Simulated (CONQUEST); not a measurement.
# Ti4Ag3 in CONQUEST: settings compared, part 2 of 2

CONQUEST 1.3. The steps go on from the part before.

### 3 Density of states, PBEint (the (0 0 1) slab of TiAg, cut from the database cell, not relaxed)

The input, Conquest_input:

```
IO.Title Ti4Ag3
IO.Coordinates coords.dat
IO.FractionalAtomicCoords F
IO.Iprint 2
IO.Iprint_init 1
General.NumberOfSpecies 2
General.PseudopotentialType hamann
General.DistanceUnits A
General.FunctionalType -60062
General.DifferentFunctional T
AtomMove.TypeOfRun static
AtomMove.FullStress T
Grid.GridCutoff 100
DM.SolutionMethod diagon
Diag.MPMesh T
Diag.GammaCentred T
Diag.MPMeshX 6
Diag.MPMeshY 6
Diag.MPMeshZ 1
Diag.kT 0.00099223
minE.SCTolerance 1e-6
SC.MaxIters 100
IO.AtomChargeOutput T
SC.KerkerPreCondition T
SC.KerkerFactor 0.3
SC.LinearMixingFactor 0.3
IO.writeDOS T
IO.write_proj_DOS T
%block ChemicalSpeciesLabel
1 47.880 Ti
2 107.870 Ag
%endblock
```

The input, coords.dat:

```
    2.9020000000     0.0000000000     0.0000000000
    0.0000000000     2.9020000000     0.0000000000
    0.0000000000     0.0000000000    27.2310000000
7
  1.4510000000   1.4510000000  19.7309999928 1 T T T
  0.0000000000   0.0000000000  17.6924999952 2 T T T
  1.4510000000   1.4510000000  15.6539999976 1 T T T
  0.0000000000   0.0000000000  13.6155000000 2 T T T
  1.4510000000   1.4510000000  11.5770000024 1 T T T
  0.0000000000   0.0000000000   9.5385000048 2 T T T
  1.4510000000   1.4510000000   7.5000000072 1 T T T
```

The input, Conquest_input (lines added for PostProcessCQ):

```
Process.Job pdos
Process.min_DOS_E -0.6169
Process.max_DOS_E 0.1831
Process.sigma_DOS 0.005
Process.n_DOS 301
Process.pDOS_l_resolved T
```

Potentials or basis: PseudoDojo NC PBEsol, DZ, grid cutoff 100 Ha.

Started as:

```console
$ Conquest
$ PostProcessCQ   # after the lines are added to Conquest_input
```

The program printed:

```text
Simulation cell dimensions:     2.9020 A  x     2.9020 A  x    27.2310 A

      Atomic coordinates (A )
         Atom         X         Y         Z  Species
            1    2.7420    2.7420   37.2862        1
            2    0.0000    0.0000   33.4340        2
            3    2.7420    2.7420   29.5818        1
            4    0.0000    0.0000   25.7296        2
            5    2.7420    2.7420   21.8774        1
            6    0.0000    0.0000   18.0252        2
            7    2.7420    2.7420   14.1729        1

         Monkhorst-Pack mesh:   6 x   6 x   1 gamma-centred
        This calculation includes non-local pseudopotentials,
         with a maximum core radius of      8.22691935

    Job title: Ti4Ag3
    Job to be run: static calculation

[... 5 lines left out ...]
      Using Fermi-Dirac smearing

    Integration grid size:     32 x   32 x  240

    Integration grid spacing:  0.091 A  x 0.091 A  x 0.113 A

    Number of species:  2
    --------------------------------------------------------
    |   #  mass (au)  Charge (e)  SF Rad (A )  NSF  Label  |
    --------------------------------------------------------
    |   1     47.880      12.000        4.538   16  Ti     |
    |   2    107.870      19.000        3.971   16  Ag     |
    --------------------------------------------------------
          SCF tolerance:                 0.00000100
          SCF iterations:               100

    LibXC version:  6. 2. 2
    Using the GGA functional PBE for hybrid interfaces
    Using the GGA functional PBE for hybrid interfaces

           radial cut-off to be used is taken to be max PAO cut-off radius for this species:    8.226919

           greatest ang. mom. for making density from PAOs:  2

           radial cut-off to be used is taken to be max PAO cut-off radius for this species:    7.246516

           greatest ang. mom. for making density from PAOs:  2
    Minimum blocs/proc is     3840. Maximum blocs/proc is     3840
    set_atom_dens: In set_atomic_density, electrons :     105.000000000000
 matrix_size & matrix_size_padH =          112         112

    Screened ion int: energy:    -568.069533482448 Ha

    new_SC_potl: Starting.  Tolerance:  0.10000E-05

    PulayMixSC: Starting Pulay mixing, A_up =  0.300 A_dn =  0.300
    PulayMixSC: Spin non-polarised calculation.
    PulayMixSC: with Kerker preconditioning, q0 =  0.300
          Harris-Foulkes Energy            :      -701.779872834789217 Ha
          GroundState Energy (E-(1/2)TS)   :      -701.780725227825883 Ha
          Free Energy (E-TS)               :      -701.781577620862549 Ha
          DFT Total Energy                 :      -700.708288085177173 Ha
          Total number of electrons        :       104.999999999982833
    PulayMixSC: Pulay iteration     1 residual:              0.35705E-02
          Harris-Foulkes Energy            :      -701.666858297774525 Ha
          GroundState Energy (E-(1/2)TS)   :      -701.667295215065110 Ha
          Free Energy (E-TS)               :      -701.667732132355809 Ha
          DFT Total Energy                 :      -701.387605671546908 Ha
          Total number of electrons        :       105.000035555678039
    PulayMixSC: Pulay iteration     2 residual:              0.19081E-02
          Harris-Foulkes Energy            :      -701.611984361447185 Ha
          GroundState Energy (E-(1/2)TS)   :      -701.612406960279145 Ha
          Free Energy (E-TS)               :      -701.612829559111105 Ha
          DFT Total Energy                 :      -701.498571488091329 Ha
          Total number of electrons        :       105.000081098195551
    PulayMixSC: Pulay iteration     3 residual:              0.90119E-03
          Harris-Foulkes Energy            :      -701.596234167865532 Ha
          GroundState Energy (E-(1/2)TS)   :      -701.596658909305233 Ha
          Free Energy (E-TS)               :      -701.597083650745049 Ha
          DFT Total Energy                 :      -701.535959931911862 Ha
[... 25 lines left out ...]
    PulayMixSC: Pulay iteration     8 residual:              0.11434E-03
          Harris-Foulkes Energy            :      -701.584472929172307 Ha
          GroundState Energy (E-(1/2)TS)   :      -701.584982457620526 Ha
          Free Energy (E-TS)               :      -701.585491986068860 Ha
          DFT Total Energy                 :      -701.570333603129939 Ha
          Total number of electrons        :       105.000115350356381
    PulayMixSC: Pulay iteration     9 residual:              0.90968E-04
          Harris-Foulkes Energy            :      -701.584027342194759 Ha
          GroundState Energy (E-(1/2)TS)   :      -701.584534798242544 Ha
          Free Energy (E-TS)               :      -701.585042254290215 Ha
          DFT Total Energy                 :      -701.571176032213998 Ha
          Total number of electrons        :       105.000116420278275
    PulayMixSC: Pulay iteration    10 residual:              0.70376E-04
          Harris-Foulkes Energy            :      -701.583885947425188 Ha
          GroundState Energy (E-(1/2)TS)   :      -701.584399920741021 Ha
          Free Energy (E-TS)               :      -701.584913894056854 Ha
          DFT Total Energy                 :      -701.574176719515208 Ha
          Total number of electrons        :       105.000116419218088
[... 30 further cycles ...]
    PulayMixSC: Pulay iteration    41 residual:              0.38488E-05
          Harris-Foulkes Energy            :      -701.582467399192410 Ha
          GroundState Energy (E-(1/2)TS)   :      -701.583015220780112 Ha
          Free Energy (E-TS)               :      -701.583563042367814 Ha
          DFT Total Energy                 :      -701.582476787692372 Ha
          Total number of electrons        :       105.000117684449123
    PulayMixSC: Pulay iteration    42 residual:              0.32913E-05
          Harris-Foulkes Energy            :      -701.582491948418919 Ha
          GroundState Energy (E-(1/2)TS)   :      -701.583039914997812 Ha
          Free Energy (E-TS)               :      -701.583587881576705 Ha
          DFT Total Energy                 :      -701.582477979758323 Ha
          Total number of electrons        :       105.000116610014771
    PulayMixSC: Pulay iteration    43 residual:              0.23134E-05
          Harris-Foulkes Energy            :      -701.582494182580717 Ha
          GroundState Energy (E-(1/2)TS)   :      -701.583042263850416 Ha
          Free Energy (E-TS)               :      -701.583590345120001 Ha
          DFT Total Energy                 :      -701.582475248626110 Ha
          Total number of electrons        :       105.000116989659674
    PulayMixSC: Pulay iteration    44 residual:              0.21725E-05
          Harris-Foulkes Energy            :      -701.582497129114586 Ha
          GroundState Energy (E-(1/2)TS)   :      -701.583044946723589 Ha
          Free Energy (E-TS)               :      -701.583592764332593 Ha
[... 15 lines left out ...]
          Harris-Foulkes Energy            :      -701.582498935805688 Ha
          GroundState Energy (E-(1/2)TS)   :      -701.583045894414568 Ha
          Free Energy (E-TS)               :      -701.583592853023447 Ha
          DFT Total Energy                 :      -701.582486394186390 Ha
          Total number of electrons        :       105.000117068783453
    PulayMixSC: Pulay iteration    48 residual:              0.13941E-05
          Harris-Foulkes Energy            :      -701.582497265045845 Ha
          GroundState Energy (E-(1/2)TS)   :      -701.583043514902670 Ha
          Free Energy (E-TS)               :      -701.583589764759381 Ha
          DFT Total Energy                 :      -701.582491960713469 Ha
          Total number of electrons        :       105.000115237986464
    PulayMixSC: Pulay iteration    49 residual:              0.10829E-05
          Harris-Foulkes Energy            :      -701.582495264445583 Ha
          GroundState Energy (E-(1/2)TS)   :      -701.583040967146076 Ha
          Free Energy (E-TS)               :      -701.583586669846682 Ha
          DFT Total Energy                 :      -701.582494252961055 Ha
          Total number of electrons        :       105.000114940238433
    PulayMixSC: Pulay iteration    50 residual:              0.70917E-06
    PulayMixSC: Reached SCF tolerance of  0.70917E-06 after     50 iterations
      | Number of electrons      =       105.000115
      |* band energy as 2Tr[K.H] =      -128.801321143090860 Ha
      |  screened ion-ion energy =      -568.069533482448264 Ha
      |  Ha correction           =         2.168993831926441 Ha
      |  XC correction           =        -6.880545802523431 Ha
      | GS Energy as E-(1/2)TS   =      -701.583040967146076 Ha
      | Free Energy as E-TS      =      -701.583586669846682 Ha
      |* Harris-Foulkes energy   =      -701.582495264445583 Ha
      |* DFT total energy        =      -701.582494252961055 Ha
      |  estimated accuracy      =        -0.000001011484528 Ha
    get_E_and_F: Change in energy during last step of electronic optimisation:  0.20006E-05

    BIBLIOGRAPHY: Please consider citing the following references in the conquest.bib file

    CONQUEST:         Bowler2002pt, Miyazaki2004, Nakata2020
    Basis:            Bowler2019
    DM:               Bowler:2006xr
    Pseudopotentials: Hamann2013, Bowler2019
    XC references from LibXC:

    Warnings written to file Conquest_warnings; please check
```

Run time: 12 min. Hardware: 1 thread of AMD EPYC (Zen 3), shared host; peak memory 1.2 GiB.

Results:

| Item | Value |
| --- | --- |
| Free energy | -19091.0620 eV |
| Band gap on the k mesh | none (metal or under the smearing width) |
| Mulliken charges | Ti +0.18, -0.04; Ag -0.13, -0.03 e |

States per cell in windows of 1 eV (zero at the Fermi level; states under -8 eV left out):
```csv
from (eV),total,Ti_d,Ag_d,Ti_s,Ag_s,Ti_p,Ag_p
-8.0,0.20,0.00,0.03,0.04,0.12,0.00,0.00
-7.0,9.37,0.22,7.95,0.34,0.84,0.01,0.00
-6.0,16.61,0.49,15.21,0.34,0.55,0.02,0.00
-5.0,5.99,0.16,5.02,0.29,0.51,0.00,0.00
-4.0,1.64,0.15,0.42,0.37,0.69,0.01,0.00
-3.0,1.42,0.39,0.10,0.58,0.34,0.01,0.00
-2.0,4.80,2.67,0.46,1.15,0.50,0.01,0.00
-1.0,8.41,7.41,0.25,0.57,0.16,0.01,0.01
0.0,9.85,9.02,0.35,0.33,0.14,0.01,0.00
1.0,13.40,12.41,0.29,0.48,0.22,0.01,0.00
2.0,5.63,4.60,0.19,0.46,0.37,0.01,0.00
3.0,1.79,0.98,0.17,0.28,0.37,0.00,0.00
4.0,2.73,1.57,0.24,0.59,0.32,0.01,0.00
5.0,2.08,1.05,0.28,0.55,0.19,0.00,0.00
6.0,2.45,1.49,0.53,0.29,0.14,0.01,0.00
7.0,2.40,1.51,0.54,0.14,0.21,0.01,0.00
```

Caveat: the k mesh is coarse (spacing up to 0.36 Å⁻¹), so the values aren't converged; the log labels positions in bohr as Å; the atomic basis is small; Mulliken charges move with the basis; the basis of atomic orbitals isn't converged, which shifts pressures, moduli and gaps.
